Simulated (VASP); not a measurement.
# ZnSiP2 (I-42d) in VASP: settings compared, part 2 of 2

VASP 6.6.1. The steps go on from the part before.

### Step 3. Band structure, PBE

POSCAR reads:

```
ZnSiP2
1.0
   -2.6867032364      2.6867032364      5.2300306318
    2.6867032364     -2.6867032364      5.2300306318
    2.6867032364      2.6867032364     -5.2300306318
Zn P Si
2 4 2
Direct
    0.7500000000      0.2500000000      0.5000000000
    0.0000000000      0.0000000000      0.0000000000
    0.1423012000      0.6250000000      0.0173012000
    0.6076988000      0.1250000000      0.9826988000
    0.8750000000      0.8576988000      0.4826988000
    0.3750000000      0.3923012000      0.5173012000
    0.2500000000      0.7500000000      0.5000000000
    0.5000000000      0.5000000000      0.0000000000
```

INCAR.step1 reads:

```
  ALGO = Normal
  EDIFF = 1E-7
  ENCUT = 520
  GGA = PE
  ISIF = 2
  ISMEAR = -1
  LASPH = T
  LCHARG = T
  LREAL = F
  LWAVE = F
  NELM = 100
  PREC = Accurate
  SIGMA = 0.05
```

KPOINTS.step1 reads:

```
k-points
0
Gamma
  5 5 5
```

INCAR.step2 reads:

```
  ALGO = Normal
  EDIFF = 1E-7
  ENCUT = 520
  GGA = PE
  ICHARG = 11
  ISIF = 2
  ISMEAR = 0
  LASPH = T
  LCHARG = F
  LREAL = F
  LWAVE = F
  NELM = 100
  PREC = Accurate
  SIGMA = 0.05
```

KPOINTS.step2 reads:

```
path GXYSGZS1NPY1Z,XP
20
line-mode
reciprocal
 0.0000000000  0.0000000000  0.0000000000  G
 0.0000000000  0.0000000000  0.5000000000  X

 0.0000000000  0.0000000000  0.5000000000  X
-0.1319474302  0.1319474302  0.5000000000  Y

-0.1319474302  0.1319474302  0.5000000000  Y
-0.3159737151  0.3159737151  0.3159737151  S

-0.3159737151  0.3159737151  0.3159737151  S
 0.0000000000  0.0000000000  0.0000000000  G

 0.0000000000  0.0000000000  0.0000000000  G
 0.5000000000  0.5000000000 -0.5000000000  Z

 0.5000000000  0.5000000000 -0.5000000000  Z
 0.3159737151  0.6840262849 -0.3159737151  S1

 0.3159737151  0.6840262849 -0.3159737151  S1
 0.0000000000  0.5000000000  0.0000000000  N

 0.0000000000  0.5000000000  0.0000000000  N
 0.2500000000  0.2500000000  0.2500000000  P

 0.2500000000  0.2500000000  0.2500000000  P
 0.5000000000  0.5000000000 -0.1319474302  Y1

 0.5000000000  0.5000000000 -0.1319474302  Y1
 0.5000000000  0.5000000000 -0.5000000000  Z

 0.0000000000  0.0000000000  0.5000000000  X
 0.2500000000  0.2500000000  0.2500000000  P
```

Potentials or basis: VASP PAW PBE potentials, release 64 (Zn, P, Si).

On the command line:

```
$ cat potpaw_PBE.64/Zn/POTCAR potpaw_PBE.64/P/POTCAR potpaw_PBE.64/Si/POTCAR > POTCAR
$ cp INCAR.step1 INCAR
$ cp KPOINTS.step1 KPOINTS
$ mpirun -np 1 vasp_std > vasp.out
$ cp INCAR.step2 INCAR
$ cp KPOINTS.step2 KPOINTS
$ mpirun -np 1 vasp_std > vasp.out
```

OUTCAR:

```text
EDIFF = 1E-7
   ENCUT = 520
   GGA = PE
   ICHARG = 11
   ISIF = 2
   ISMEAR = 0
   LASPH = T
   LREAL = F
   NELM = 100
   PREC = Accurate

 ion  position               nearest neighbor table
   1  0.750  0.250  0.500-   3 2.36   5 2.36   4 2.36   6 2.36
   2  0.000  0.000  0.000-   6 2.36   4 2.36   5 2.36   3 2.36
   3  0.142  0.625  0.017-   7 2.25   8 2.25   1 2.36   2 2.36
   4  0.608  0.125  0.983-   7 2.25   8 2.25   1 2.36   2 2.36
   5  0.875  0.858  0.483-   7 2.25   8 2.25   2 2.36   1 2.36
   6  0.375  0.392  0.517-   7 2.25   8 2.25   2 2.36   1 2.36
   7  0.250  0.750  0.500-   3 2.25   4 2.25   5 2.25   6 2.25
   8  0.500  0.500  0.000-   3 2.25   4 2.25   5 2.25   6 2.25

  LATTYP: Found a body centered tetragonal cell.
 ALAT       =     5.3734064728
 C/A-ratio  =     1.9466350287

  Lattice vectors:

 A1 = (  -2.6867032364,   2.6867032364,   5.2300306318)
 A2 = (   2.6867032364,  -2.6867032364,   5.2300306318)
 A3 = (   2.6867032364,   2.6867032364,  -5.2300306318)

Analysis of symmetry for initial positions (statically):
=====================================================================
[... 190 lines left out ...]
      1      -8.4115      2.00000
      2      -5.4688      2.00000
      3      -5.4603      2.00000
      4      -5.4603      2.00000
      5      -3.9515      2.00000
      6      -2.1562      2.00000
[... 805 lines left out ...]
     30       7.8362      0.00000
     31       8.5430      0.00000

 [... further k-points ...]

------------------------ aborting loop because EDIFF is reached ----------------------------------------

  FORCE on cell =-STRESS in cart. coord.  units (eV):
  Direction    XX          YY          ZZ          XY          YZ          ZX
  --------------------------------------------------------------------------------------
  -------------------------------------------------------------------------------------
  Total        3.7314527      3.7314527      4.1646311      0.0000000      0.0000000      0.0000000
  in kB       39.5899457     39.5899457     44.1858787      0.0000000      0.0000000      0.0000000
  external PRESSURE =      41.1219234 kB  Pullay stress =       0.0000000 kB

 VOLUME and BASIS-vectors are now :
 -----------------------------------------------------------------------------
  energy-cutoff  :      520.00
  volume of cell :      151.01
      direct lattice vectors                 reciprocal lattice vectors
    -2.686703236  2.686703236  5.230030632     0.000000000  0.186101685  0.095601735
     2.686703236 -2.686703236  5.230030632     0.186101685  0.000000000  0.095601735
     2.686703236  2.686703236 -5.230030632     0.186101685  0.186101685  0.000000000

 POSITION                                       TOTAL-FORCE (eV/Angst)
 -----------------------------------------------------------------------------------
     -0.00000      2.68670      2.61502        -0.000000     -0.000000      0.000000
      0.00000      0.00000      0.00000        -0.000000      0.000000     -0.000000
      1.34335     -1.25039      3.92252        -0.000000      0.101322      0.000000
      1.34335      3.93709     -1.30751        -0.000000     -0.101322     -0.000000
      1.25039      1.34335      6.53754        -0.101322      0.000000     -0.000000
      1.43632      1.34335      1.30751         0.101322     -0.000000      0.000000
      2.68670     -0.00000      2.61502        -0.000000      0.000000     -0.000000
      0.00000      0.00000      5.23003        -0.000000      0.000000     -0.000000
 -----------------------------------------------------------------------------------
    total drift:                                0.000003      0.000003     -0.000008

  FREE ENERGIE OF THE ION-ELECTRON SYSTEM (eV)
  ---------------------------------------------------
  free  energy   TOTEN  =       -36.1853683040 eV

  energy  without entropy=      -36.1853683040  energy(sigma->0) =      -36.18536830
```

OUTCAR.step1:

```text
EDIFF = 1E-7
   ENCUT = 520
   GGA = PE
   ISIF = 2
[... 851 lines left out ...]
      1.25039      1.34335      6.53754         0.022014     -0.000000      0.000000
      1.43632      1.34335      1.30751        -0.022014     -0.000000     -0.000000
      2.68670     -0.00000      2.61502         0.000000     -0.000000      0.000000
      0.00000      0.00000      5.23003         0.000000     -0.000000      0.000000
 -----------------------------------------------------------------------------------
    total drift:                                0.000003      0.000003     -0.000006

  FREE ENERGIE OF THE ION-ELECTRON SYSTEM (eV)
  ---------------------------------------------------
  free  energy   TOTEN  =       -37.1793016260 eV

  energy  without entropy=      -37.1793015540  energy(sigma->0) =      -37.17930159
```

OSZICAR.step1:

```text
N       E                     dE             d eps       ncg     rms          rms(c)
DAV:   1     0.333426806976E+03    0.33343E+03   -0.23232E+04  1116   0.172E+03
DAV:   2    -0.106269095484E+01   -0.33449E+03   -0.32604E+03  1151   0.370E+02
DAV:   3    -0.374014501843E+02   -0.36339E+02   -0.35455E+02  1336   0.117E+02
DAV:   4    -0.385023719485E+02   -0.11009E+01   -0.10973E+01  1354   0.207E+01
DAV:   5    -0.385271443108E+02   -0.24772E-01   -0.24760E-01  1406   0.319E+00    0.118E+01
DAV:   6    -0.372322507706E+02    0.12949E+01   -0.39489E+00  1539   0.544E+01    0.809E+00
DAV:   7    -0.371935530361E+02    0.38698E-01   -0.30842E+00  1256   0.108E+01    0.371E+00
DAV:   8    -0.371821725193E+02    0.11381E-01   -0.73913E-02  1595   0.246E+00    0.154E+00
DAV:   9    -0.371793071063E+02    0.28654E-02   -0.34212E-02  1464   0.262E+00    0.201E-01
DAV:  10    -0.371789853824E+02    0.32172E-03   -0.39561E-03  1764   0.104E+00    0.150E-01
DAV:  11    -0.371792494487E+02   -0.26407E-03   -0.96573E-04  1319   0.174E-01    0.586E-02
DAV:  12    -0.371792881579E+02   -0.38709E-04   -0.52165E-05  1364   0.459E-02    0.272E-02
DAV:  13    -0.371793033887E+02   -0.15231E-04   -0.72748E-05  1698   0.844E-02    0.119E-02
DAV:  14    -0.371793012488E+02    0.21398E-05   -0.18959E-05  1581   0.597E-02    0.821E-03
DAV:  15    -0.371793015619E+02   -0.31307E-06   -0.36047E-06  1682   0.124E-02    0.215E-03
DAV:  16    -0.371793016260E+02   -0.64042E-07   -0.29596E-07  1168   0.379E-03
   1 F= -.37179302E+02 E0= -.37179302E+02  d E =-.720007E-07
```

Wall time 11 min (1 thread of Intel Xeon Platinum 8259CL at 2.50GHz (Skylake/Cascade Lake), shared host); peak memory 0.96 GiB.

Results:

```
Band gap on the k mesh  : 1.32 eV, direct
Band gap along the path : 1.32 eV, direct
```

Levels at the corners of the path, in eV from the valence-band top:
| point | band 23 | band 24 | band 25 | band 26 | band 27 | band 28 | band 29 | band 30 |
| --- | --- | --- | --- | --- | --- | --- | --- | --- |
| Γ | -2.34 | -0.13 | -0.13 | 0.00 | 1.32 | 1.90 | 2.65 | 3.32 |
| X | -1.04 | -1.04 | -0.55 | -0.55 | 2.00 | 2.00 | 3.17 | 3.17 |
| X | -1.04 | -1.04 | -0.55 | -0.55 | 2.00 | 2.00 | 3.17 | 3.17 |
| Y | -1.14 | -1.14 | -0.90 | -0.90 | 2.32 | 2.32 | 3.53 | 3.53 |
| Y | -1.14 | -1.14 | -0.90 | -0.90 | 2.32 | 2.32 | 3.53 | 3.53 |
| S | -2.21 | -2.03 | -1.01 | -0.58 | 1.66 | 2.87 | 2.98 | 3.15 |
| S | -2.21 | -2.03 | -1.01 | -0.58 | 1.66 | 2.87 | 2.98 | 3.15 |
| Γ | -2.34 | -0.13 | -0.13 | 0.00 | 1.32 | 1.90 | 2.65 | 3.32 |
| Γ | -2.34 | -0.13 | -0.13 | 0.00 | 1.32 | 1.90 | 2.65 | 3.32 |
| Z | -1.89 | -1.89 | -1.12 | -1.12 | 1.53 | 1.53 | 1.72 | 1.72 |
| Z | -1.89 | -1.89 | -1.12 | -1.12 | 1.53 | 1.53 | 1.72 | 1.72 |
| S1 | -2.21 | -2.03 | -1.01 | -0.58 | 1.66 | 2.87 | 2.98 | 3.15 |
| S1 | -2.21 | -2.03 | -1.01 | -0.58 | 1.66 | 2.87 | 2.98 | 3.15 |
| N | -2.17 | -1.75 | -1.45 | -0.79 | 2.76 | 2.88 | 2.99 | 4.22 |
| N | -2.17 | -1.75 | -1.45 | -0.79 | 2.76 | 2.88 | 2.99 | 4.22 |
| P | -1.05 | -1.05 | -0.90 | -0.90 | 2.71 | 2.71 | 2.99 | 2.99 |
| P | -1.05 | -1.05 | -0.90 | -0.90 | 2.71 | 2.71 | 2.99 | 2.99 |
| Y1 | -1.14 | -1.14 | -0.90 | -0.90 | 2.32 | 2.32 | 3.53 | 3.53 |
| Y1 | -1.14 | -1.14 | -0.90 | -0.90 | 2.32 | 2.32 | 3.53 | 3.53 |
| Z | -1.89 | -1.89 | -1.12 | -1.12 | 1.53 | 1.53 | 1.72 | 1.72 |
| X | -1.04 | -1.04 | -0.55 | -0.55 | 2.00 | 2.00 | 3.17 | 3.17 |
| P | -1.05 | -1.05 | -0.90 | -0.90 | 2.71 | 2.71 | 2.99 | 2.99 |

Caveat: the log is that of the step along the path at fixed density, whose energy, stress, charges and moments have no meaning.
